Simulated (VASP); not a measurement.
## Al3Cu2: equation of state with PBE

Crystal: Al3Cu2.

```xyz
5
Lattice="4.0920 0.0000 0.0000 -2.0460 3.5437 0.0000 0.0000 0.0000 4.9928" Properties=species:S:1:pos:R:3 pbc="T T T"
Cu    2.0460    1.1812    0.8013
Cu    0.0000    2.3625    4.1915
Al    2.0460    1.1812    3.2457
Al    0.0000    2.3625    1.7471
Al    0.0000    0.0000    0.0000
```

The cell comes from a database or a generator and needn't be the stable form of this composition.

| Item | Value |
| --- | --- |
| Program | VASP 6.6.1 |
| Task | equation of state |
| Functional | PBE |
| Potentials or basis | VASP PAW PBE potentials, release 64 (Cu, Al) |
| Cutoff | 520 eV |
| k mesh | 8 × 8 × 6 |
| Occupations | fermi-dirac, width 0.05 eV |
| Spin | no spin polarisation |
| Further INCAR settings | ALGO = Normal; EDIFF = 1e-07; NBANDS = 24 |

The equilibrium volume is 15.03 Å³/atom, the bulk modulus at fixed shape and positions is 100 GPa and the pressure derivative of the bulk modulus is 4.7.

Energy against volume, from the lowest point:
```tsv
volume (Å³/atom)	energy (meV/atom)
13.611	50.90
13.901	30.99
14.190	16.48
14.480	6.81
14.769	1.47
15.059	0.00
15.349	1.99
```

All runs of the series together: 4.8 min on 1 thread of Intel(R) Xeon(R) 6975P-C (Granite Rapids), with other jobs on the host.

Caveat: the cell was scaled at fixed shape and fractional positions, which overstates the stiffness of a crystal with free parameters, most of all of layers and chains.
